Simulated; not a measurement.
Wanted: the native input for a run.

* Task: relaxation of cell and atoms
* Functional: revPBE
* Potentials or basis: built-in PAW
* Cutoff: 420 eV (not typed: the program's choice for these potentials)
* k mesh: 7 × 7 × 7
* Occupations: fermi-dirac, width 0.05 eV
* Spin: no spin polarisation

Crystal: CaTl.

```
Tl Ca
1.0
     3.84700    0.00000    0.00000
     0.00000    3.84700    0.00000
     0.00000    0.00000    3.84700
Tl Ca
1 1
Direct
  0.50000 0.50000 0.50000
  0.00000 0.00000 0.00000
```

One way to write it, as run:

input.yaml

```yaml
crystal:
  lattice:
    - [3.847, 0.0, 0.0]
    - [0.0, 3.847, 0.0]
    - [0.0, 0.0, 3.847]
  atoms:
    - { symbol: Tl, position: [0.5, 0.5, 0.5] }
    - { symbol: Ca, position: [0.0, 0.0, 0.0] }
hamiltonian:
  xc: revpbe
  pseudopotentials: { kind: paw }
kpoints:
  mp_grid: { grid: [7, 7, 7] }
scf:
  occupations: { method: fermi_dirac, width: 0.05 }
output:
  forces: true
  stress: true
  eigenvalues: true
relax:
  f_tol: 0.01
  max_steps: 40
  cell: { stress_tol: 0.05 }
```

Potentials or basis: built-in PAW.

The run is started by

```sh
$ dft run input.yaml --threads 2 --pin off --max-ram 5632MiB --backend cpu --events-out ev --progress --plain --runs-dir out
```

Results of the run:

The relaxed volume is 30.64 Å³/atom. The relaxed cell is a = 3.942 Å, b = 3.942 Å, c = 3.942 Å, α = 90.00°, β = 90.00°, γ = 90.00° and the space group after relaxing (to 0.05 Å) is Pm-3m (No. 221). The energy gained by relaxing is 15.4 meV/atom. The ionic steps are 5. The pressure after relaxing is 0.0 GPa. The band gap on the k mesh is none (metal or under the smearing width).

Caveat: the plane-wave basis is chosen anew once the cell has moved, so the energies of steps on either side of that aren't comparable; the PAW data sets come from PBE, with cores solved anew for the run's functional, which leaves a small shift of forces and pressure.

It took 6.3 s on 2 threads of Intel(R) Xeon(R) Processor @ 2.70GHz, on a shared host, peak memory 0.35 GiB.
